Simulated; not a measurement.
## CrAgO2

Method: r²SCAN, scalar-relativistic; collinear spin; PAW, 500 eV, Γ-centred 14×14×14 mesh, 0.05 eV Gaussian smearing. The datasets are the program's generated set soft_2.

```
Cr Ag O
1.0
     1.49477    0.86300    6.18412
    -1.49477    0.86300    6.18412
     0.00000   -1.72601    6.18412
Cr Ag O
1 1 2
Direct
  0.50000 0.50000 0.50000
  0.00000 0.00000 0.00000
  0.11322 0.11322 0.11322
  0.88678 0.88678 0.88678
```

The chain of runs began from a cell as deposited in COD, expanded in volume.

Magnetic state: ferromagnetic, site spin moments Cr 2.44 μB.

The cell is relaxed to zero pressure at this level.

The cell has space group R-3m (read at 0.01 Å). In it the stress is 0.10, 0.10, 0.07, 0.00, 0.00, 0.00 GPa and the largest force component 0.004 eV/Å. Each change below starts from this cell, without further relaxation. Stress is in GPa, positive in compression, in the order xx, yy, zz, yz, xz, xy; energies are counted from the cell above.

Task: One atom was moved along a Cartesian axis, and these forces appeared. Which atom, and about how far?
```
atom  Fx (eV/Å)      Fy      Fz
 Cr1      0.000  -1.958  -0.049
 Ag2      0.000  -0.038   0.003
  O3      0.000   0.845  -0.155
  O4      0.000   1.151   0.201
```

Result: Atom 1 (Cr) is moved by 0.12 Å along y; the energy changes by 116.5 meV per cell.

Task: What stress follows from an engineering strain of 1 % in zz, atoms carried along?

Result: -0.87, -0.87, -3.88, 0.00, 0.00, 0.00 GPa; the energy changes by 5.8 meV per cell. The gap on the mesh goes from 1.25 eV to 1.12 eV.
The change of the stress over the strain gives a clamped-atom stiffness of about 395 GPa for this component, a secant value that lies under the elastic constant in tension and over it in compression, by several per cent for each per cent of strain.
In a harmonic crystal the energy would rise by V(½Cε² − σ₀ε), with σ₀ the stress of the unstrained cell, = 5.7 meV, which matches.

Task: All atoms and the cell are disturbed at random:
```xyz
4
Lattice="1.4419 0.9009 6.1343 -1.5492 0.9129 6.1586 -0.0433 -1.6720 6.1267" Properties=species:S:1:pos:R:3 pbc="T T T"
Cr   -0.0468   -0.1027    9.4022
Ag    0.0120   -0.0703   -0.1861
O     0.0226    0.2526    2.0884
O    -0.2137    0.1331   16.3248
```
Give the energy change, the stress and the forces.

Result: 1953.9 meV per cell; stress 19.49, 12.42, 22.88, 3.79, 10.33, -5.77 GPa. The gap on the mesh goes from 1.25 eV to 0.51 eV. Spin moments: Cr 2.10 μB.
```
atom  Fx (eV/Å)      Fy      Fz
 Cr1     -2.994   5.209  -4.629
 Ag2      0.061   0.342   4.839
  O3     -0.279  -3.170  -0.914
  O4      3.212  -2.381   0.704
```

Kohn–Sham gaps of semilocal functionals lie under measured ones, often by a third or more. The run wasn't fully tested for a lower electronic state. Site moments are of spin, integrated over atomic spheres. Only parallel moments were tried, so the real magnetic order may be another.

Run times: 4 timed runs behind this (inputs of 4 atoms) took 37 s to 4.6 min of wall time each, on 4 threads of Intel Xeon Platinum 8375C (Ice Lake). Launch command: `dft run input.yaml --threads 4 --pin off --max-ram 7168MiB --backend cpu --events-out ev --progress --plain --runs-dir out`. The hosts were shared, and the program was a development build.
